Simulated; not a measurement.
## Band edges of CaO (Fm-3m)

```xyz
2
Lattice="0.0000 2.3974 2.3974 2.3974 0.0000 2.3974 2.3974 2.3974 0.0000" Properties=species:S:1:pos:R:3 pbc="T T T"
Ca    0.0000    0.0000    0.0000
O     2.3974    2.3974    2.3974
```

Conventional cell: a = 4.795 Å, b = 4.795 Å, c = 4.795 Å, α = 90.00°, β = 90.00°, γ = 90.00°. Ca (atom 1) has 6 O at 2.40 Å as nearest neighbours. O (atom 2) is surrounded by 6 Ca at 2.40 Å.

Level of theory, where no other is named: r²SCAN, all-electron LAPW, scalar-relativistic. k mesh 8×8×8, fixed occupations, basis error target 1 meV/atom. The cell was relaxed by PAW under this functional.

Extrema are searched on a 14×14×14 mesh and refined by Newton steps; masses come from band slopes 0.005 Å⁻¹ away, 1/m* = (1/ħ²) d²E/dk², negative for holes (the finite step makes the lightest masses up to about 3 % heavy). k is in units of the reciprocal vectors.

Q: Where are the band edges, and is the gap direct?

A: The valence maximum lies at Gamma (0.000, 0.000, 0.000) and the conduction minimum at X (0.000, -0.500, -0.500), so the generalised Kohn-Sham gap of 4.198 eV is indirect; the least direct gap on the mesh is 4.574 eV.

Q: What are the electron masses at the edge?

A: The principal masses are 0.436, 0.436, 1.38 mₑ. One valley has a density-of-states mass (m₁m₂m₃)^(1/3) = 0.64; 3 valleys give N^(2/3) times that, 1.33; the direction-averaged conductivity mass 3/Σ(1/mᵢ) is 0.564 mₑ.

Q: Several bands lie at or near the hole edge, or its surface isn't an ellipsoid. What are the masses by direction?

A: 

```json
{"direction": "100", "branch from the edge": "1", "its level at the point (eV from the edge)": "0.000", "m*/mₑ": "-2.91"}
{"direction": "100", "branch from the edge": "2", "its level at the point (eV from the edge)": "0.000", "m*/mₑ": "-2.91"}
{"direction": "100", "branch from the edge": "3", "its level at the point (eV from the edge)": "0.000", "m*/mₑ": "-0.366"}
{"direction": "110", "branch from the edge": "1", "its level at the point (eV from the edge)": "0.000", "m*/mₑ": "-2.91"}
{"direction": "110", "branch from the edge": "2", "its level at the point (eV from the edge)": "0.000", "m*/mₑ": "-1.07"}
{"direction": "110", "branch from the edge": "3", "its level at the point (eV from the edge)": "0.000", "m*/mₑ": "-0.467"}
{"direction": "111", "branch from the edge": "1", "its level at the point (eV from the edge)": "0.000", "m*/mₑ": "-1.35"}
{"direction": "111", "branch from the edge": "2", "its level at the point (eV from the edge)": "0.000", "m*/mₑ": "-1.35"}
{"direction": "111", "branch from the edge": "3", "its level at the point (eV from the edge)": "0.000", "m*/mₑ": "-0.515"}
{"direction": "11-2", "branch from the edge": "1", "its level at the point (eV from the edge)": "0.000", "m*/mₑ": "-1.85"}
{"direction": "11-2", "branch from the edge": "2", "its level at the point (eV from the edge)": "0.000", "m*/mₑ": "-1.46"}
{"direction": "11-2", "branch from the edge": "3", "its level at the point (eV from the edge)": "0.000", "m*/mₑ": "-0.456"}
```

Q: Along the Cartesian direction 11-2 the conduction slope is 0.07748 eV·Å one step out. What is it four steps out, and what does that say?

A: 0.3097 eV·Å, 3.997 times the first; a parabola would give 4, so the band is nearly parabolic here.

Q: What electronic dielectric constant and refractive index follow from the same bands (independent particles)?

A: ε∞ = (3.52, 3.52, 3.52), so n ≈ √ε∞ = 1.88 (mean over directions) well under the gap and the normal reflectivity is ((n − 1)/(n + 1))² = 0.093. Local fields, left out here, lower ε∞ by several per cent.

Q: What gap does PAW give in the same cell?

A: 4.199 eV, 1 meV from the LAPW value.

Q: Cells strained by ±0.5 % (all lengths, zz alone, equal engineering shears γ in yz, zx, xy; ions relaxed) give deformation potentials. How do the edge levels move, in eV per unit strain against the centre of the top valence set?

A: 

```json
{"point": "Gamma", "k": "0.00 0.00 0.00", "side": "valence", "bands": "3", "level (eV)": "0.000", "d/dlnV": "0.00", "d/dε_zz": "0.00", "d/dγ": "0.00*", "split/ε_zz": "2.42", "split/γ": "5.12"}
{"point": "Gamma", "k": "0.00 0.00 0.00", "side": "conduction", "bands": "1", "level (eV)": "5.495", "d/dlnV": "-8.60", "d/dε_zz": "-8.59", "d/dγ": "-0.01*", "split/ε_zz": "–", "split/γ": "–"}
{"point": "X", "k": "0.00 -0.50 -0.50", "side": "valence", "bands": "2", "level (eV)": "-0.376", "d/dlnV": "-0.24", "d/dε_zz": "-1.10", "d/dγ": "0.00*", "split/ε_zz": "2.15", "split/γ": "4.73"}
{"point": "X", "k": "0.00 -0.50 -0.50", "side": "conduction", "bands": "1", "level (eV)": "4.198", "d/dlnV": "0.23", "d/dε_zz": "-0.91", "d/dγ": "0.00*", "split/ε_zz": "–", "split/γ": "–"}
{"point": "X", "k": "-0.50 -0.50 0.00", "side": "valence", "bands": "2", "level (eV)": "-0.376", "d/dlnV": "-0.24", "d/dε_zz": "1.50", "d/dγ": "0.00*", "split/ε_zz": "0.00", "split/γ": "4.73"}
{"point": "X", "k": "-0.50 -0.50 0.00", "side": "conduction", "bands": "1", "level (eV)": "4.198", "d/dlnV": "0.23", "d/dε_zz": "2.55", "d/dγ": "0.00*", "split/ε_zz": "–", "split/γ": "–"}
{"point": "L", "k": "-0.50 0.00 0.00", "side": "valence", "bands": "2", "level (eV)": "-1.199", "d/dlnV": "2.00", "d/dε_zz": "2.00", "d/dγ": "-1.73", "split/ε_zz": "0.13", "split/γ": "7.45"}
{"point": "L", "k": "-0.50 0.00 0.00", "side": "conduction", "bands": "1", "level (eV)": "7.730", "d/dlnV": "-4.86", "d/dε_zz": "-4.86", "d/dγ": "1.10", "split/ε_zz": "–", "split/γ": "–"}
{"point": "L", "k": "-0.50 -0.50 -0.50", "side": "valence", "bands": "2", "level (eV)": "-1.199", "d/dlnV": "2.00", "d/dε_zz": "2.00", "d/dγ": "5.20", "split/ε_zz": "0.13", "split/γ": "0.00"}
{"point": "L", "k": "-0.50 -0.50 -0.50", "side": "conduction", "bands": "1", "level (eV)": "7.730", "d/dlnV": "-4.86", "d/dε_zz": "-4.86", "d/dγ": "-3.33", "split/ε_zz": "–", "split/γ": "–"}
```

For the triplet at Γ the single level moves against the pair by 3bε_zz and by 3√3 d (γ/2), so b = -0.81 eV and d = -1.97 eV.

Sets with another level within 0.15 eV are left out, since it mixes in under strain; the reference set stays in any case. Entries marked * vanish by symmetry to first order; what they show is the residue of the finite step. These cells use a basis error target of 0.5 meV/atom.

Known limits: semilocal gaps are low, and what follows the gap (onsets, screening, light masses) shifts with it; without spin-orbit coupling, bands that meet at the valence top are not the light and heavy holes of experiment; the frozen-core PAW files of the compared runs were fitted under PBE, their cores solved anew for this functional.

Cost: 12 timed runs behind this (inputs of 2 atoms) took 2.5 to 33 s of wall time each (median 12 s), on one thread of Intel Xeon Platinum 8259CL (Skylake/Cascade Lake). Of these: r2SCAN band structure, 33 s. Launch command: `dft run input.yaml --threads 1 --pin off --max-ram 3072MiB --backend cpu --events-out ev --progress --plain --runs-dir out`. The hosts were shared, so the times are rough. The program was a development build.
